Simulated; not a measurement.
Level of theory: DFT PBE+D3(BJ), scalar-relativistic, plane waves, PAW. All cells share a 420 eV cutoff and Γ-centred k meshes spaced at most about 0.3 Å⁻¹ (2π included). No spin polarisation.

Temperature and zero-point effects are left out.

Question: Order these relaxed structures of SiS2 by energy, lowest first, with the energy over the lowest of them.
A.

```
CELL_PARAMETERS angstrom
6.16903 0.00000 0.00000
0.00000 7.70782 0.00000
-1.42101 0.00000 5.64940
ATOMIC_POSITIONS crystal
Si 0.12474 0.36477 0.62160
Si 0.87526 0.86477 0.87840
Si 0.87526 0.63523 0.37840
Si 0.12474 0.13523 0.12160
S 0.22989 0.60979 0.51058
S 0.77011 0.10979 0.98942
S 0.77011 0.39021 0.48942
S 0.22989 0.89021 0.01058
S 0.25678 0.13665 0.49790
S 0.74322 0.63665 0.00210
S 0.74322 0.86335 0.50210
S 0.25678 0.36335 0.99790
```

B.

```
CELL_PARAMETERS angstrom
3.26812 0.00000 0.00000
-1.63406 2.83028 0.00000
0.00000 0.00000 5.75019
ATOMIC_POSITIONS crystal
Si 0.00000 0.00000 0.50000
S 0.33333 0.66667 0.73008
S 0.66667 0.33333 0.26992
```

Answer: A (0 meV/atom), B (28 meV/atom). Forms: A P2_1/c; B cadmium iodide type, P-3m1. Counting S atoms around Si (those within 1.25 times the shortest such distance or 1.15 times the sum of covalent radii): A has Si 4; B has Si 6. Origin: A, reached from a Materials Project cell; B, invented.

Cells relaxed within their symmetry can be saddle points. Some candidate types were left out of the draw beforehand, so a known form may be missing.
